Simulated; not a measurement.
## AlN with Be replacing Al: Gradients around a point defect

Defect: Be replacing Al, cell charge -1, 48 atoms; a supercell of AlN (wurtzite type, P6_3mc) built from a structure deposited in the COD, with the ions relaxed around the defect (PBE).

```
Be Al N
1.0
     9.33000    0.00000    0.00000
    -3.11000    5.38668    0.00000
     0.00000    0.00000    9.96000
Be Al N
1 23 24
Direct
  0.22224 0.16654 0.00314
  0.22208 0.16657 0.49851
  0.22120 0.66596 0.99902
  0.22109 0.66580 0.49979
  0.55237 0.16760 0.99953
  0.55511 0.16749 0.50010
  0.55130 0.66010 0.99962
  0.55486 0.66498 0.49996
  0.89272 0.16740 0.99941
  0.89001 0.16746 0.50013
  0.89341 0.67226 0.99941
  0.89023 0.66772 0.50003
  0.11311 0.33151 0.24531
  0.11287 0.33182 0.75528
  0.11317 0.83819 0.24534
  0.11305 0.83764 0.75523
  0.44083 0.33049 0.24564
  0.44099 0.33066 0.75505
  0.44408 0.83317 0.24947
  0.44404 0.83311 0.75061
  0.77801 0.33358 0.24925
  0.77831 0.33410 0.75135
  0.77762 0.83314 0.24940
  0.77736 0.83266 0.75092
  0.22216 0.16660 0.18550
  0.22206 0.16657 0.68844
  0.22284 0.66713 0.19092
  0.22146 0.66609 0.69128
  0.55593 0.16647 0.19124
  0.55536 0.16763 0.69132
  0.55566 0.66720 0.19129
  0.55480 0.66498 0.69106
  0.88840 0.16620 0.19112
  0.88956 0.16690 0.69142
  0.88845 0.66644 0.19111
  0.88998 0.66777 0.69123
  0.11110 0.33336 0.43885
  0.11500 0.32924 0.94422
  0.11122 0.83337 0.43880
  0.11534 0.84365 0.94417
  0.44439 0.33320 0.43884
  0.43685 0.32741 0.94399
  0.44442 0.83340 0.44129
  0.44506 0.83396 0.94076
  0.77789 0.33345 0.44120
  0.77824 0.33417 0.94189
  0.77772 0.83325 0.44121
  0.77607 0.83161 0.94136
```

Sites (sets of like atoms) are named by element and the number of their first atom in this list.

The defect sits at fractional position (0.2222, 0.1665, 0.0031).

Method: Kohn–Sham DFT, PBE, plane waves and PAW (field gradients read without the response of the frozen cores, which leaves them typically 4 to 6 % off), scalar-relativistic, 420 eV cutoff, Γ-centred 3×4×3 k-points, Fermi–Dirac smearing 0.01 eV, cell charge -1.

V_zz is the principal component of the electric field gradient with the largest magnitude, η = (V_xx − V_yy)/V_zz and C_Q = eQV_zz/h.

Moments used: Q(9Be) = 52.88 mb; Q(14N) = 20.44 mb; Q(27Al) = 146.6 mb.

Q: What gradients do the nuclei at and around the defect feel?

A: The run is not spin-polarised.

```
site  atoms alike  distance (Å)  V_zz (10²¹ V/m²)     η  C_Q (MHz)
  Be            1          0.00             0.009  0.46      0.011
 N25            1          1.82             0.061  0.74      0.030
 N42            1          1.83             -0.22  0.35     -0.111
 N40            1          1.84             -0.19  0.70     -0.094
 N38            1          1.84             -0.16  0.99     -0.077
Al15            1          2.99              1.31  0.76       4.64
Al13            1          2.99              1.32  0.74       4.68
Al17            1          2.99              1.26  0.90       4.45
Al18            1          3.04             -0.66  0.81      -2.33
 Al4            1          5.84              0.46  0.38       1.61
 N45            1          6.45            -0.043  0.30     -0.021
```

The nearest sites are listed, then the nearest (where missing) and the farthest of each element: 11 of 48 sites, with |V_zz| up to 1.07 on the others.

In the pure host the sites of Al and N aren't cubic and carry a gradient already, which isn't given here, so their values aren't the defect's effect alone.

The impurity has 4 N at 1.82–1.84 Å.

The defect repeats with the cell of 48 atoms, so it feels its images. Al4 and N45 lie about as near to a second image as to the first, so V_zz and η there (zeros too) aren't those beside a lone defect. The shape of the repeated cell lowers the symmetry of the defect's site from 3m to 1, so η and the spread among like neighbours partly reflect the cell. A uniform background compensates the cell's charge. Where η is near 1 the sign of V_zz means little.

Timing: the run behind this (48 atoms in its input) took 2.2 min on 4 threads of Intel Xeon Platinum 8259CL (Skylake/Cascade Lake), with a peak memory of 2.5 GiB. Command: `dft run input.yaml --threads 4 --pin off --max-ram 8192MiB --backend cpu --events-out ev --progress --plain --runs-dir out`. The machine was shared, and the program was a development build.
